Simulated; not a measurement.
**Energy, volume and coordination in TiS2**

All numbers below come from DFT PBE, scalar-relativistic, plane waves, PAW. All cells share a 420 eV cutoff and Γ-centred k meshes spaced at most about 0.3 Å⁻¹ (about 0.25 or finer for metals, 2π included). No spin polarisation.

These are static total energies at zero pressure. Rows are sorted by volume; energies count from the lowest form computed. Coordination counts S atoms around Ti (those within 1.25 times the shortest such distance or 1.15 times the sum of covalent radii; a plus sign parts nearer from farther groups). The table shows 6 of 8 forms computed.

```tsv
row	form	source	atoms	coordination	V (Å³/atom)	gap on mesh (eV)	ΔE (meV/atom)
1	I4/mcm	invented	6	Ti 8	15.5	0	422
2	P4/nmm	invented	6	Ti 5+4	16.4	0.21	380
3	cadmium iodide type, P-3m1	COD	3	Ti 6	22.1	0	0
4	cadmium chloride type, R-3m	invented	3	Ti 6	23.1	0	1
5	anti-cuprite type, Pn-3m	invented	6	Ti 4	24.1	0.54	?
6	C2/m	Materials Project	6	Ti 6	29.7	0	2
```

The cell of row 5:

```cif
data_structure
_symmetry_space_group_name_H-M 'P 1'
_symmetry_Int_Tables_number 1
_cell_length_a 5.2463
_cell_length_b 5.2463
_cell_length_c 5.2463
_cell_angle_alpha 90.000
_cell_angle_beta 90.000
_cell_angle_gamma 90.000
_cell_volume 144.40
loop_
_atom_site_label
_atom_site_type_symbol
_atom_site_fract_x
_atom_site_fract_y
_atom_site_fract_z
_atom_site_occupancy
Ti1 Ti 0.00000 0.00000 0.00000 1
Ti2 Ti 0.50000 0.50000 0.50000 1
S1 S 0.25000 0.25000 0.25000 1
S2 S 0.25000 0.75000 0.75000 1
S3 S 0.75000 0.75000 0.25000 1
S4 S 0.75000 0.25000 0.75000 1
```

Question: Estimate the missing energy, and say where the row ranks.

Answer: 0.40 eV/atom, which puts it above row 2 and below row 1. Counting S atoms around Ti, row 5 has Ti 4 and the lowest form (row 3) has Ti 6.

The lowest form is a structure that the Crystallography Open Database (COD) lists.

No dispersion correction is applied, so the spacing and binding between layers, chains or molecules are poorly described (P-3m1, R-3m, C2/m), and this can change margins and order among such cells. Kohn–Sham gaps at this level usually fall short of measured ones. The zero gap of P-3m1, R-3m, C2/m may come from the functional, which often closes small gaps. Cells relaxed within their symmetry can be saddle points. Some structure types and database cells were kept out of the candidates from the start, so a known form may be missing.
